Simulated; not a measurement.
**LaMg: levels along high-symmetry lines**

```
La Mg
1.0
     3.97752    0.00000    0.00000
     0.00000    3.97752    0.00000
     0.00000    0.00000    3.97752
La Mg
1 1
Direct
  0.50000 0.50000 0.50000
  0.00000 0.00000 0.00000
```

Atoms are numbered in the order listed.

Conventional cell: a = 3.978 Å, b = 3.978 Å, c = 3.978 Å, α = 90.00°, β = 90.00°, γ = 90.00°. La (atom 1) is surrounded by 8 Mg at 3.44 Å. Mg (atom 2) is surrounded by 8 La at 3.44 Å.

The cell is the one relaxed in the Materials Project (mp-1104), not relaxed further here; entries there can be hypothetical.

Spin–orbit coupling is left out, though it moves levels of the heavy atoms by tenths of an eV or more.

Theory: DFT, PBEsol, all-electron LAPW, scalar-relativistic.

Numerical set-up: a Γ-centred 8×8×8 k mesh, Fermi–Dirac smearing of 0.08 eV, basis error target 0.25 meV/atom, no spin polarisation.

Points in fractions of the reciprocal vectors of this cell: Γ (0, 0, 0), X (0, 0.5, 0), M (0.5, 0.5, 0), R (0.5, 0.5, 0.5). The path joins them by straight lines in the order Γ–X–M–Γ–R–X–R–M; legs that retrace an earlier one aren't tabulated. Energies are in eV from the Fermi level.

Metal or insulator at this level of theory?

No gap opens: metallic or semimetallic.

Tabulate bands 15 to 21, counted from the lowest band of the run, along the path.


```tsv
k (1/Å)	point	band 15	band 16	band 17	band 18	band 19	band 20	band 21
0.00	Γ	-16.37	-16.37	-4.78	-0.55	-0.55	1.58	1.58
0.20		-16.36	-16.36	-4.57	-0.47	-0.45	1.50	1.57
0.39		-16.34	-16.34	-3.99	-0.48	-0.24	1.39	1.52
0.59		-16.33	-16.33	-3.16	-1.15	0.05	1.37	1.37
0.79	X	-16.32	-16.32	-2.29	-2.04	0.20	1.27	1.27
0.99		-16.39	-16.31	-2.14	-2.05	0.36	0.83	1.32
1.18		-16.55	-16.30	-2.42	-1.43	0.56	0.73	1.45
1.38		-16.71	-16.28	-2.71	-0.67	0.51	0.82	1.54
1.58	M	-16.77	-16.28	-2.83	-0.16	0.53	0.53	1.57
1.86		-16.72	-16.29	-2.69	-0.87	0.48	0.96	1.53
2.14		-16.57	-16.32	-3.35	-0.61	0.15	0.91	1.49
2.42		-16.43	-16.35	-4.36	-0.40	-0.34	1.33	1.56
2.70	Γ	-16.37	-16.37	-4.78	-0.55	-0.55	1.58	1.58
3.04		-16.42	-16.42	-4.17	-0.27	-0.27	1.23	1.46
3.38		-16.55	-16.55	-2.86	-0.18	-0.18	0.71	1.25
3.72		-16.66	-16.66	-2.04	-1.09	-1.09	1.10	1.55
4.06	R	-16.71	-16.71	-1.50	-1.50	-1.50	0.26	1.66
4.34		-16.66	-16.65	-1.94	-1.27	-1.16	0.92	1.58
4.62		-16.53	-16.52	-2.28	-0.87	-0.60	1.20	1.25
4.90		-16.39	-16.38	-2.19	-1.81	0.38	0.52	1.56
5.18	X	-16.32	-16.32	-2.29	-2.04	0.20	1.27	1.27
6.30	R	-16.71	-16.71	-1.50	-1.50	-1.50	0.26	1.66
6.50		-16.72	-16.65	-1.83	-1.32	-1.32	0.65	1.61
6.69		-16.74	-16.50	-2.35	-0.78	-0.78	1.13	1.21
6.89		-16.76	-16.34	-2.70	-0.01	-0.01	0.21	1.50
7.09	M	-16.77	-16.28	-2.83	-0.16	0.53	0.53	1.57
```

Time and hardware: the run behind this (2 atoms in its input) needed 15 s (wall time) on one thread (processor not recorded). Launch command: `dft run input.yaml --threads 1 --pin off --max-ram 2048MiB --backend cpu --events-out ev --progress --plain --runs-dir out`. The program was a development build.
